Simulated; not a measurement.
**CaSnF$_{6}$: input, output and frames of a trajectory**

These are results of an electronic-structure code, DFT PBE, scalar-relativistic, plane waves, PAW, not measurements. Settings: plane waves to 420 eV, k-mesh 2×2×1 (shifted by 0.5, 0.5, 0.0 steps), Fermi–Dirac smearing 0.039 eV. The mesh is coarse. No spin polarisation.

16 atoms, starting at 1.01 times the perfect crystal's volume (space group R-3, the cell as given, not relaxed at this level); constant energy, velocities drawn at 450 K, fixed cell; 124 steps of 1 fs. The run is short and not equilibrated.

The calculation finished and met its thresholds.

Command:
```bash
dft run input.yaml --threads 4 --pin off --max-ram 5120MiB --backend cpu --events-out ev --progress --plain --runs-dir out
```

Input:
```yaml
crystal:
  lattice:
    - [-2.9087438124, -5.0380920693, 0.0]
    - [2.9087438124, -1.6793640231, -4.8992933699]
    - [5.8174876248, -3.3587280462, 4.8992933699]
  atoms:
    - { symbol: Ca, position: [0.5, 0.5, 0.5] }
    - { symbol: Ca, position: [0.0, 0.0, 0.0] }
    - { symbol: Sn, position: [0.5, 0.5, 0.0] }
    - { symbol: Sn, position: [0.0, 0.0, 0.5] }
    - { symbol: F, position: [0.571660315, 0.500638045, 0.767031535] }
    - { symbol: F, position: [0.071660315, 0.000638045, 0.267031535] }
    - { symbol: F, position: [0.2315204, 0.69745733, 0.96385082] }
    - { symbol: F, position: [0.7315204, 0.19745733, 0.46385082] }
    - { symbol: F, position: [0.303180715, 0.230882355, 0.964488865] }
    - { symbol: F, position: [0.803180715, 0.730882355, 0.464488865] }
    - { symbol: F, position: [0.7684796, 0.30254267, 0.03614918] }
    - { symbol: F, position: [0.2684796, 0.80254267, 0.53614918] }
    - { symbol: F, position: [0.428339685, 0.499361955, 0.232968465] }
    - { symbol: F, position: [0.928339685, 0.999361955, 0.732968465] }
    - { symbol: F, position: [0.696819285, 0.769117645, 0.035511135] }
    - { symbol: F, position: [0.196819285, 0.269117645, 0.535511135] }
basis:
  ecutwfc: 420
kpoints:
  mp_grid: { grid: [2, 2, 1], shift: [0.5, 0.5, 0.0] }
hamiltonian:
  xc: pbe
scf:
  occupations: { method: fermi_dirac, width: 0.0388 }
  lower_state_search: "off"
  convergence: { dr2_threshold: 1.0e-07 }
output:
  forces: true
  stress: true
md:
  timestep: 1.0
  n_steps: 124
  ensemble: nve
  temperature: 450.0
  initial_velocities: maxwell_boltzmann
  seed: 56221
```

Output (its end):
```
...
SCF converged after 7 iterations
Free energy (F): -25397.968756 eV
Harris-Foulkes:  -25397.968756 eV  (|F-HF|=8.69e-10)
Internal energy: -25397.968756 eV  (E = F + TS)
E sigma→0 (E₀):  -25397.968756 eV
Fermi energy:    2.215586 eV
--- Per-component energies (eV) ---
  E_band       = -1362.259585
  E_kinetic    = 3405.592672
  E_local      = -13498.068506  (includes V_loc(G=0)·N_el)
  E_nonlocal   = 949.598168
  E_hartree    = 5602.981466
  E_xc         = -1987.263818
  E_vxc        = -1750.707376  (∫ρ·V_xc dr)
  E_paw        = -12423.045392  (= ΣΔE_a)
  E_vpaw       = -1674.661077  (= ΣTr[D̂ρ^β])
  E_aug_tail   = 0.024870  (compensation charges beyond the density's cutoff)
  E_ewald      = -7447.788217
  E_smearing   = -0.000000  (= −TS)
  E_closure    = 0.000000  (closes the sum)
  Σ components = -25397.968756   (vs F -25397.968756, Δ=0.00e0)
--- Forces (eV/Å), atoms counted from 1 ---
  atom   1  Ca     0.51181238    -0.07970343    -0.01008350
  atom   2  Ca    -0.01872398     0.64743235     0.51458419
  atom   3  Sn     0.27550012     0.09695747    -0.76598694
  atom   4  Sn     0.58699704     0.00382102     0.53783758
  atom   5  F     -0.10520336    -0.05955188    -0.04098424
  atom   6  F      0.17455594    -0.05513142    -0.08337094
  atom   7  F      0.27955831    -0.48043886    -0.26612334
  atom   8  F     -0.18085661    -0.20717564     0.15564598
  atom   9  F     -0.23024859    -0.74705924    -0.35100851
  atom  10  F      0.01001299    -0.03721908     0.01204560
  atom  11  F     -0.12209796    -0.08251404     0.17065479
  atom  12  F     -0.26218446     0.04749253    -0.16275429
  atom  13  F     -0.08684246    -0.05347689    -0.13970141
  atom  14  F     -0.63694334    -0.02473726    -0.29640302
  atom  15  F     -0.15060378     0.81312772     0.67622200
  atom  16  F     -0.04473508     0.21819189     0.04949779
  max |Σ_I F_I| component: 7.17e-5 eV/Å
--- Stress (GPa, compression-positive) ---
       -1.140679       0.222253      -0.026368
        0.222253      -0.572434       0.367594
       -0.026368       0.367594      -0.772240
  P = ⅓ Tr σ = -0.8285 GPa (-8.285 kbar)
--- MD trajectory: 124 steps, t = 0.0 → 124.0 fs ---
  final state: T = 292.4 K   F+E_penalty+E_count = -25397.96875630 eV   E_kin = 0.566910 eV
  conserved energy: peak-to-peak 5.613e-4 eV (3.508e-5 eV/atom) over 124.0 fs
```

Frames along the run (Å, eV/Å; dE is the potential energy from the first frame):

```xyz
16
Lattice="-2.909 -5.038 0.000 2.909 -1.679 -4.899 5.817 -3.359 4.899" Properties=species:S:1:pos:R:3:forces:R:3 pbc="T T T" time_fs=0.00 dE_eV=0.0000 T_K=450
Ca    2.909   -5.038    0.000    0.000    0.000    0.000
Ca    0.000    0.000    0.000    0.000    0.000    0.000
Sn    0.000   -3.359   -2.450    0.000    0.000    0.000
Sn    2.909   -1.679    2.450    0.000    0.000    0.000
F     4.256   -6.297    1.305   -0.164    0.027   -0.114
F     1.347   -1.259    1.305   -0.164    0.027   -0.114
F     6.962   -5.575    1.305    0.095    0.119   -0.103
F     1.145   -5.575    1.305    0.095    0.119   -0.103
F     5.401   -5.155    3.594   -0.055    0.141    0.104
F     2.492   -6.834   -1.305   -0.055    0.141    0.104
F    -1.145   -4.501   -1.305   -0.095   -0.119    0.103
F     4.672   -4.501   -1.305   -0.095   -0.119    0.103
F     1.562   -3.779   -1.305    0.164   -0.027    0.114
F     4.471   -8.817   -1.305    0.164   -0.027    0.114
F     0.417   -4.922   -3.594    0.055   -0.141   -0.104
F     3.326   -3.242    1.305    0.055   -0.141   -0.104
16
Lattice="-2.909 -5.038 0.000 2.909 -1.679 -4.899 5.817 -3.359 4.899" Properties=species:S:1:pos:R:3:forces:R:3 pbc="T T T" time_fs=10.00 dE_eV=0.2217 T_K=336
Ca    2.907   -5.040   -0.021    0.307   -0.208    0.106
Ca    0.057   -0.027   -0.038   -0.686    0.267    0.690
Sn   -0.014   -3.351   -2.410    0.766   -0.159   -0.773
Sn    2.912   -1.669    2.452   -0.588   -0.340   -0.956
F     4.276   -6.300    1.263   -0.037   -0.029    0.243
F     1.276   -1.304    1.351    0.170    0.066   -0.075
F     6.962   -5.616    1.294    0.210    0.333    0.008
F     1.148   -5.589    1.245   -0.306   -0.141    0.188
F     5.399   -5.170    3.607   -0.105    0.416    0.346
F     2.488   -6.801   -1.346   -0.031    0.066    0.007
F    -1.199   -4.479   -1.297    0.255   -0.096   -0.053
F     4.706   -4.473   -1.256   -0.022   -0.100   -0.013
F     1.639   -3.850   -1.330   -0.809    0.461   -0.320
F     4.439   -8.811   -1.334    0.903   -0.256    0.531
F     0.444   -4.834   -3.598   -0.027   -0.910   -0.403
F     3.275   -3.285    1.266    0.001    0.629    0.474
16
Lattice="-2.909 -5.038 0.000 2.909 -1.679 -4.899 5.817 -3.359 4.899" Properties=species:S:1:pos:R:3:forces:R:3 pbc="T T T" time_fs=19.00 dE_eV=0.4865 T_K=199
Ca    2.911   -5.045   -0.038    0.476   -0.287    0.230
Ca    0.095   -0.046   -0.059   -1.181    0.375    1.225
Sn   -0.022   -3.345   -2.380    1.173   -0.293   -1.649
Sn    2.912   -1.662    2.448   -0.675   -0.535   -0.934
F     4.293   -6.304    1.236    0.043   -0.042    0.496
F     1.220   -1.341    1.389    0.424    0.090   -0.036
F     6.970   -5.640    1.284    0.108    0.399    0.240
F     1.138   -5.607    1.198   -0.451   -0.220    0.309
F     5.394   -5.167    3.633   -0.104    0.280    0.254
F     2.483   -6.769   -1.383    0.023   -0.097   -0.107
F    -1.236   -4.464   -1.293    0.643    0.003   -0.298
F     4.735   -4.453   -1.211    0.048   -0.032   -0.116
F     1.676   -3.895   -1.365   -1.174    0.695   -0.381
F     4.445   -8.815   -1.340    0.801   -0.189    0.369
F     0.466   -4.791   -3.618   -0.171   -0.995   -0.257
F     3.230   -3.299    1.250    0.017    0.848    0.654
16
Lattice="-2.909 -5.038 0.000 2.909 -1.679 -4.899 5.817 -3.359 4.899" Properties=species:S:1:pos:R:3:forces:R:3 pbc="T T T" time_fs=29.00 dE_eV=0.5277 T_K=178
Ca    2.926   -5.057   -0.051    0.374   -0.106    0.282
Ca    0.110   -0.058   -0.054   -1.247    0.554    1.422
Sn   -0.021   -3.340   -2.359    1.212   -0.193   -2.401
Sn    2.907   -1.658    2.437   -0.251   -0.636   -0.097
F     4.313   -6.309    1.228   -0.052    0.050    0.497
F     1.177   -1.378    1.429    0.480    0.135   -0.061
F     6.984   -5.647    1.285   -0.057    0.390    0.415
F     1.107   -5.637    1.160   -0.235   -0.055    0.154
F     5.383   -5.153    3.671   -0.035   -0.184   -0.119
F     2.479   -6.737   -1.428    0.090   -0.170   -0.106
F    -1.248   -4.447   -1.301    0.630   -0.104   -0.248
F     4.769   -4.431   -1.167    0.019    0.004   -0.110
F     1.665   -3.913   -1.419   -0.719    0.508    0.112
F     4.488   -8.827   -1.330    0.062    0.087   -0.190
F     0.483   -4.789   -3.650   -0.348   -0.670    0.098
F     3.181   -3.276    1.262    0.079    0.389    0.353
16
Lattice="-2.909 -5.038 0.000 2.909 -1.679 -4.899 5.817 -3.359 4.899" Properties=species:S:1:pos:R:3:forces:R:3 pbc="T T T" time_fs=38.00 dE_eV=0.5008 T_K=192
Ca    2.947   -5.070   -0.058    0.149    0.076    0.262
Ca    0.099   -0.058   -0.022   -0.900    0.669    1.117
Sn   -0.013   -3.338   -2.357    0.700    0.072   -2.670
Sn    2.900   -1.658    2.426    0.097   -0.390    0.787
F     4.328   -6.312    1.241   -0.261    0.181    0.259
F     1.158   -1.405    1.462    0.294    0.198   -0.153
F     6.994   -5.636    1.302   -0.126    0.373    0.373
F     1.069   -5.666    1.132    0.132    0.204   -0.126
F     5.372   -5.146    3.702    0.057   -0.436   -0.365
F     2.479   -6.716   -1.473    0.136   -0.077    0.026
F    -1.233   -4.437   -1.318    0.193   -0.412    0.112
F     4.800   -4.412   -1.132   -0.090   -0.026   -0.006
F     1.624   -3.908   -1.463    0.287    0.077    0.809
F     4.531   -8.835   -1.328   -0.453    0.274   -0.528
F     0.484   -4.818   -3.676   -0.404   -0.301    0.324
F     3.140   -3.239    1.287    0.189   -0.483   -0.222
16
Lattice="-2.909 -5.038 0.000 2.909 -1.679 -4.899 5.817 -3.359 4.899" Properties=species:S:1:pos:R:3:forces:R:3 pbc="T T T" time_fs=48.00 dE_eV=0.4474 T_K=220
Ca    2.973   -5.083   -0.059   -0.120    0.164    0.221
Ca    0.067   -0.043    0.039   -0.441    0.485    0.418
Sn    0.002   -3.334   -2.375   -0.050   -0.008   -2.083
Sn    2.894   -1.662    2.420    0.391   -0.021    1.161
F     4.333   -6.307    1.269   -0.435    0.248   -0.057
F     1.151   -1.426    1.491   -0.010    0.259   -0.260
F     7.000   -5.606    1.339   -0.089    0.373    0.146
F     1.034   -5.689    1.096    0.347    0.303   -0.239
F     5.362   -5.159    3.720    0.153   -0.331   -0.357
F     2.486   -6.695   -1.521    0.171    0.051    0.185
F    -1.207   -4.445   -1.332   -0.121   -0.541    0.328
F     4.831   -4.392   -1.093   -0.158   -0.063    0.074
F     1.593   -3.898   -1.473    1.020   -0.234    1.162
F     4.558   -8.831   -1.351   -0.602    0.309   -0.555
F     0.465   -4.863   -3.690   -0.331    0.141    0.469
F     3.104   -3.222    1.304    0.278   -1.134   -0.614
16
Lattice="-2.909 -5.038 0.000 2.909 -1.679 -4.899 5.817 -3.359 4.899" Properties=species:S:1:pos:R:3:forces:R:3 pbc="T T T" time_fs=57.00 dE_eV=0.2821 T_K=305
Ca    2.995   -5.092   -0.056   -0.381    0.195    0.157
Ca    0.029   -0.020    0.103   -0.052    0.078   -0.342
Sn    0.015   -3.331   -2.404   -0.183   -0.655   -0.550
Sn    2.891   -1.666    2.422    0.491   -0.111    0.465
F     4.319   -6.292    1.292   -0.358    0.156   -0.164
F     1.144   -1.434    1.507   -0.119    0.259   -0.261
F     7.001   -5.563    1.379   -0.044    0.352   -0.066
F     1.015   -5.697    1.053    0.220    0.094   -0.012
F     5.360   -5.184    3.720    0.186   -0.089   -0.211
F     2.499   -6.675   -1.558    0.188    0.042    0.225
F    -1.187   -4.475   -1.331   -0.031   -0.284    0.163
F     4.852   -4.377   -1.056   -0.086   -0.041    0.007
F     1.605   -3.898   -1.435    0.483   -0.034    0.629
F     4.557   -8.815   -1.395   -0.371    0.200   -0.304
F     0.434   -4.898   -3.682   -0.172    0.547    0.526
F     3.083   -3.252    1.296    0.227   -0.708   -0.263
16
Lattice="-2.909 -5.038 0.000 2.909 -1.679 -4.899 5.817 -3.359 4.899" Properties=species:S:1:pos:R:3:forces:R:3 pbc="T T T" time_fs=67.00 dE_eV=0.3115 T_K=290
Ca    3.010   -5.097   -0.049   -0.612    0.149    0.022
Ca   -0.015    0.008    0.165    0.384   -0.354   -1.078
Sn    0.028   -3.333   -2.441   -0.229   -1.051    1.260
Sn    2.891   -1.671    2.428    0.103   -0.276   -0.739
F     4.288   -6.269    1.310    0.007   -0.081   -0.027
F     1.133   -1.431    1.512   -0.007    0.202   -0.149
F     7.000   -5.498    1.420   -0.119    0.226   -0.144
F     1.004   -5.703    1.007   -0.040   -0.222    0.335
F     5.366   -5.216    3.711    0.153    0.128   -0.043
F     2.523   -6.651   -1.587    0.186   -0.104    0.154
F    -1.166   -4.521   -1.324    0.121    0.108   -0.094
F     4.872   -4.361   -1.014    0.057    0.023   -0.161
F     1.638   -3.898   -1.366   -0.450    0.353   -0.286
F     4.541   -8.788   -1.456    0.243   -0.024    0.186
F     0.392   -4.911   -3.649    0.081    0.667    0.323
F     3.071   -3.316    1.276    0.122    0.256    0.442
16
Lattice="-2.909 -5.038 0.000 2.909 -1.679 -4.899 5.817 -3.359 4.899" Properties=species:S:1:pos:R:3:forces:R:3 pbc="T T T" time_fs=76.00 dE_eV=0.5234 T_K=180
Ca    3.011   -5.098   -0.042   -0.681    0.068   -0.122
Ca   -0.047    0.026    0.200    0.689   -0.510   -1.456
Sn    0.038   -3.342   -2.466   -0.470   -0.453    2.407
Sn    2.891   -1.677    2.428   -0.385   -0.215   -1.352
F     4.259   -6.250    1.326    0.321   -0.262    0.115
F     1.122   -1.419    1.510    0.121    0.138   -0.035
F     6.993   -5.431    1.452   -0.279    0.000   -0.093
F     0.994   -5.717    0.978   -0.146   -0.350    0.450
F     5.378   -5.240    3.701    0.081    0.253    0.088
F     2.552   -6.634   -1.607    0.160   -0.222    0.084
F    -1.142   -4.558   -1.320    0.108    0.323   -0.163
F     4.892   -4.347   -0.984    0.092    0.052   -0.260
F     1.652   -3.884   -1.313   -0.783    0.492   -0.755
F     4.536   -8.764   -1.504    0.762   -0.201    0.568
F     0.358   -4.896   -3.606    0.354    0.101   -0.289
F     3.065   -3.365    1.276    0.056    0.788    0.813
16
Lattice="-2.909 -5.038 0.000 2.909 -1.679 -4.899 5.817 -3.359 4.899" Properties=species:S:1:pos:R:3:forces:R:3 pbc="T T T" time_fs=86.00 dE_eV=0.5909 T_K=146
Ca    2.998   -5.098   -0.037   -0.581    0.076   -0.153
Ca   -0.067    0.034    0.206    0.709   -0.500   -1.537
Sn    0.046   -3.354   -2.476   -0.758    0.713    2.891
Sn    2.889   -1.686    2.418   -0.277   -0.125   -0.982
F     4.242   -6.243    1.348    0.354   -0.266    0.053
F     1.115   -1.399    1.506    0.151    0.076    0.035
F     6.973   -5.356    1.482   -0.328   -0.281   -0.095
F     0.976   -5.748    0.967   -0.017   -0.231    0.245
F     5.395   -5.255    3.694   -0.030    0.355    0.240
F     2.593   -6.626   -1.625    0.113   -0.208    0.090
F    -1.111   -4.585   -1.323   -0.022    0.351   -0.059
F     4.917   -4.328   -0.961   -0.045    0.027   -0.236
F     1.631   -3.846   -1.288   -0.485    0.317   -0.685
F     4.564   -8.747   -1.532    0.597   -0.209    0.539
F     0.337   -4.878   -3.574    0.607   -0.749   -1.019
F     3.061   -3.384    1.312    0.010    0.654    0.675
16
Lattice="-2.909 -5.038 0.000 2.909 -1.679 -4.899 5.817 -3.359 4.899" Properties=species:S:1:pos:R:3:forces:R:3 pbc="T T T" time_fs=95.00 dE_eV=0.4643 T_K=211
Ca    2.973   -5.096   -0.035   -0.354    0.118   -0.053
Ca   -0.071    0.031    0.180    0.434   -0.452   -1.380
Sn    0.048   -3.361   -2.465   -0.954    0.967    1.988
Sn    2.886   -1.694    2.403    0.198    0.122    0.125
F     4.241   -6.246    1.369    0.151   -0.135   -0.143
F     1.115   -1.377    1.504    0.099    0.023    0.043
F     6.941   -5.301    1.505   -0.191   -0.491   -0.203
F     0.959   -5.786    0.967    0.268    0.049   -0.166
F     5.409   -5.253    3.698   -0.142    0.400    0.354
F     2.634   -6.626   -1.637    0.073   -0.089    0.158
F    -1.084   -4.594   -1.328   -0.153    0.222    0.095
F     4.938   -4.310   -0.952   -0.251   -0.015   -0.136
F     1.593   -3.798   -1.295    0.253   -0.040   -0.173
F     4.614   -8.740   -1.534   -0.040   -0.107    0.214
F     0.344   -4.888   -3.586    0.603   -0.458   -0.821
F     3.059   -3.374    1.374    0.007   -0.113    0.098
16
Lattice="-2.909 -5.038 0.000 2.909 -1.679 -4.899 5.817 -3.359 4.899" Properties=species:S:1:pos:R:3:forces:R:3 pbc="T T T" time_fs=105.00 dE_eV=0.4196 T_K=234
Ca    2.939   -5.092   -0.034   -0.039    0.083    0.046
Ca   -0.065    0.018    0.120    0.085   -0.300   -0.969
Sn    0.042   -3.361   -2.439   -1.074    0.661    0.218
Sn    2.883   -1.703    2.387    0.513    0.643    1.275
F     4.248   -6.257    1.386   -0.077   -0.009   -0.286
F     1.121   -1.353    1.503    0.059   -0.031    0.017
F     6.897   -5.263    1.521    0.014   -0.640   -0.313
F     0.954   -5.825    0.959    0.481    0.269   -0.500
F     5.418   -5.232    3.718   -0.218    0.242    0.310
F     2.683   -6.632   -1.643    0.041    0.022    0.199
F    -1.062   -4.594   -1.330   -0.259    0.000    0.244
F     4.950   -4.291   -0.947   -0.413   -0.031   -0.049
F     1.564   -3.747   -1.309    1.064   -0.380    0.457
F     4.668   -8.738   -1.527   -0.602   -0.017   -0.125
F     0.379   -4.918   -3.635    0.386    0.531    0.029
F     3.056   -3.371    1.445    0.040   -1.045   -0.552
16
Lattice="-2.909 -5.038 0.000 2.909 -1.679 -4.899 5.817 -3.359 4.899" Properties=species:S:1:pos:R:3:forces:R:3 pbc="T T T" time_fs=114.00 dE_eV=0.3645 T_K=262
Ca    2.907   -5.086   -0.033    0.231    0.015    0.057
Ca   -0.058    0.001    0.046   -0.052    0.069   -0.337
Sn    0.030   -3.357   -2.413   -0.633    0.446   -0.652
Sn    2.884   -1.706    2.381    0.656    0.605    1.308
F     4.250   -6.268    1.390   -0.150    0.008   -0.239
F     1.128   -1.331    1.503    0.101   -0.061   -0.020
F     6.857   -5.256    1.521    0.153   -0.653   -0.319
F     0.968   -5.850    0.932    0.297    0.138   -0.336
F     5.417   -5.203    3.750   -0.224   -0.183    0.034
F     2.730   -6.636   -1.640    0.026    0.021    0.139
F    -1.052   -4.594   -1.321   -0.263   -0.126    0.285
F     4.943   -4.275   -0.946   -0.405   -0.001   -0.072
F     1.581   -3.717   -1.305    0.911   -0.362    0.428
F     4.691   -8.737   -1.525   -0.799    0.016   -0.306
F     0.428   -4.925   -3.680    0.132    0.937    0.535
F     3.055   -3.409    1.489    0.019   -0.868   -0.506
16
Lattice="-2.909 -5.038 0.000 2.909 -1.679 -4.899 5.817 -3.359 4.899" Properties=species:S:1:pos:R:3:forces:R:3 pbc="T T T" time_fs=124.00 dE_eV=0.3059 T_K=292
Ca    2.876   -5.080   -0.030    0.512   -0.080   -0.010
Ca   -0.051   -0.016   -0.043   -0.019    0.647    0.515
Sn    0.013   -3.349   -2.388    0.276    0.097   -0.766
Sn    2.891   -1.706    2.384    0.587    0.004    0.538
F     4.247   -6.280    1.384   -0.105   -0.060   -0.041
F     1.141   -1.311    1.502    0.175   -0.055   -0.083
F     6.821   -5.279    1.507    0.280   -0.480   -0.266
F     0.997   -5.873    0.887   -0.181   -0.207    0.156
F     5.405   -5.182    3.785   -0.230   -0.747   -0.351
F     2.782   -6.640   -1.630    0.010   -0.037    0.012
F    -1.054   -4.599   -1.297   -0.122   -0.083    0.171
F     4.916   -4.257   -0.948   -0.262    0.047   -0.163
F     1.638   -3.699   -1.283   -0.087   -0.053   -0.140
F     4.680   -8.735   -1.537   -0.637   -0.025   -0.296
F     0.487   -4.890   -3.705   -0.151    0.813    0.676
F     3.055   -3.487    1.515   -0.045    0.218    0.049
```

Wall-clock times with 16 atoms in the input: PBE single point, 0.97 s; PBE dynamics run, 59 s. They ran on 4 threads (processor not recorded). This isn't a like-for-like benchmark. The program was a development build.
